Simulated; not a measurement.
Coordination and O-17 quadrupole coupling in LaScO3

Cell: a Materials Project structure (computed, not necessarily an observed phase).

Space group Pnma (No. 62); a = 5.8035, b = 8.1023, c = 5.6851 Å.

```csv
site,Wyckoff,site symmetry,x,y,z
La,4c,.m.,0.9554,0.2500,0.0115
Sc,4b,-1,0.5000,0.0000,0.0000
O9,4c,.m.,0.5338,0.2500,0.8995
O13,8d,1,0.2963,0.9465,0.7036
```

One atom of each set is listed.

The numbers come from a DFT calculation (r2SCAN, plane waves and PAW, scalar-relativistic, 500 eV cutoff, Γ-centred 4×3×4 k-points, Fermi–Dirac smearing 0.02 eV).

Q(O-17) = -25.58 mb.

(1) Order the O environments from the weakest to the strongest quadrupole coupling.
A. O9: 2 Sc at 2.11 Å, 2 La at 2.38–2.53 Å
B. O13: 2 Sc at 2.10–2.12 Å, 1 La at 2.41 Å; also 2 La at 2.70–2.90 Å

Answers

(1) A (0.525 MHz, η = 0.21), B (1.16 MHz, η = 0.22).

At O13 V_zz stands upright on the plane through its three neighbours (within 8°). Like point charges on the first shell alone (each adding as 1/d³) would give the same order.

Without spin–orbit coupling (the program notes it for La) the gradients can shift by some per cent, and by up to a factor of two, as the program warns.

Cost: the run behind this (20 atoms in its input) took 2.3 min on one thread of Arm Neoverse V1. Launch command: `dft run input.yaml --threads 1 --pin off --max-ram 2560MiB --backend cpu --events-out ev --progress --plain --runs-dir out`. The host was shared, and the program was a development build.
